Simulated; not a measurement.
**LDA, PBE, PBEsol and r²SCAN on YTe**

```yaml
crystal:
  lattice:
    - [0.00000, 3.08034, 3.08034]
    - [3.08034, 0.00000, 3.08034]
    - [3.08034, 3.08034, 0.00000]
  atoms:
    - { symbol: Y, position: [0.00000, 0.00000, 0.00000] }
    - { symbol: Te, position: [0.50000, 0.50000, 0.50000] }
```

Atoms are numbered in the order listed.

The conventional cell has a = 6.161 Å, b = 6.161 Å, c = 6.161 Å, α = 90.00°, β = 90.00°, γ = 90.00°. Around Y (atom 1) lie 6 Te at 3.08 Å. Around Te (atom 2) lie 6 Y at 3.08 Å.

Structure from Materials Project entry mp-1708 (possibly hypothetical), not relaxed further.

Spin polarisation is left out, and whether a magnetic state lies lower isn't shown here.

Spin–orbit coupling is left out, though it moves levels of the heavy atoms by tenths of an eV or more.

One fixed cell is solved with several functionals by frozen-core PAW, scalar-relativistically. A positive pressure means that the functional wants a larger cell.

The PAW files were made with PBE; their cores are remade for each functional.

Numerical set-up: a Γ-centred 9×9×9 k mesh, Fermi–Dirac smearing of 0.08 eV, cutoff 420 eV, no spin polarisation; the PAW files were made with PBE, and the program remakes their frozen cores for this functional.

Cutoffs: PBEsol 420 eV, LDA 420 eV, r²SCAN 500 eV, PBE 420 eV.

```csv
setting,P (GPa),"lowest level at Γ above −25 eV, from the valence-band top or, without a gap, the Fermi level (eV)"
PBEsol,?,-23.77
LDA,?,-23.76
r²SCAN,0.16,-24.99
PBE,0.26,-23.88
```

Q: Give the missing entry: row "LDA", column "P (GPa)".

A: -4.15.

Q: Give the missing entry: row "PBEsol", column "P (GPa)".

A: -2.48.

Run times: 4 timed runs behind this (inputs of 2 atoms) needed 3.5 to 11 s of wall time each, on one thread of Intel Xeon 6975P-C (Granite Rapids), where recorded. Launch command of the longest: `dft run input.yaml --threads 1 --pin off --max-ram 2048MiB --backend cpu --events-out ev --progress --plain --runs-dir out`. Some hosts were shared with other jobs. The program was a development build.
